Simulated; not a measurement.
**ScB$_{2}$: how the axes shrink under pressure**

ScB$_{2}$, P6/mmm, a = 3.126 Å, c = 3.484 Å. The structure is a COD entry; whether it is the stable form wasn't checked. The program: PBEsol, PAW, 420 eV, Γ-centred 15×15×12 mesh on 3 atoms, Gaussian smearing 0.10 eV; no spin polarisation. Cell and atoms are relaxed at each pressure, and no other structure is tried, so the rows at high pressure may lie past a change of phase. y = 100 ln(c/c0) with c0 = 3.4836 Å, so nearly a change in per cent. The pressures are the targets, met within 0.05 GPa.

```
P (GPa) y  100 ln(a/a0)
   -2.0   0.41          0.31
    0.0   0.00          0.00
    2.0  -0.40         -0.30
    5.0      ?             ?
   10.0  -1.84         -1.39
   20.0  -3.40         -2.58
   40.0  -5.92         -4.59
```

Q: Fit y = c1 P + c2 P² to the other rows, give the linear compressibility along c, and predict the missing y.

A: Least squares on the rows shown. y = −0.1939 P + 0.001151 P². The linear compressibility along c is −c1/100 = 1.94 per TPa, against 1.45 along a from the same fit to the last column (its missing entry is -0.72): the crystal is softer along c at low pressure. At P = 5.0 the fit asked for gives -0.94. The run gave -0.96, so the fit is 0.02 too high, within twice the rms miss on the fitted rows (0.02).

The mesh isn't the same in all rows (15×15×12, 18×18×12).

Time and hardware: 7 of the runs behind this (inputs of 3 atoms) needed 11 to 96 s of wall time each (median 15 s), on one thread of AMD EPYC 7571 (where recorded). Among them: PBEsol cell relaxation, 96 s. Launch command of the longest: `dft run input.yaml --threads 1 --pin off --max-ram 2560MiB --backend cpu --events-out ev --progress --plain --runs-dir out`. Some hosts were shared, and the program was a development build.
